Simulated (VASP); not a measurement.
TaS2: equation of state with PBE

TaS2:

```
CELL_PARAMETERS angstrom
3.35000 0.00000 0.00000
-1.67500 2.90119 0.00000
0.00000 0.00000 5.86000
ATOMIC_POSITIONS crystal
Ta 0.00000 0.00000 0.00000
S 0.66667 0.33333 0.75000
S 0.33333 0.66667 0.25000
```

```yaml
Program: VASP 6.6.1
Task: equation of state
Functional: PBE
Potentials_or_basis: VASP PAW PBE potentials, release 64 (Ta_pv, S)
Cutoff: 520 eV
k_mesh: 9 × 9 × 5
Occupations: fermi-dirac, width 0.05 eV
Spin: no spin polarisation
```

```
Equilibrium volume                        : 20.27 Å³/atom (rough: see the caveat)
Bulk modulus at fixed shape and positions : 123 GPa (rough)
```

Energy against volume, from the lowest point:
```
volume (Å³/atom)  energy (meV/atom)
          17.845             137.69
          18.225              94.34
          18.605              60.22
          18.984              34.48
          19.364              16.32
          19.744               5.04
          20.123               0.00
```

All runs of the series together: 3.5 min on 1 thread of AMD EPYC 9R45 (Zen 5), on a shared host.

Caveat: the minimum lies near or beyond the end of the volumes run; the cell was scaled at fixed shape and fractional positions, which overstates the stiffness of a crystal with free parameters, most of all of layers and chains; this functional lacks dispersion, which binds the layers, so the pressure and a relaxed spacing across them are unreliable. The run has no spin-orbit coupling, so splittings on Ta are missing.
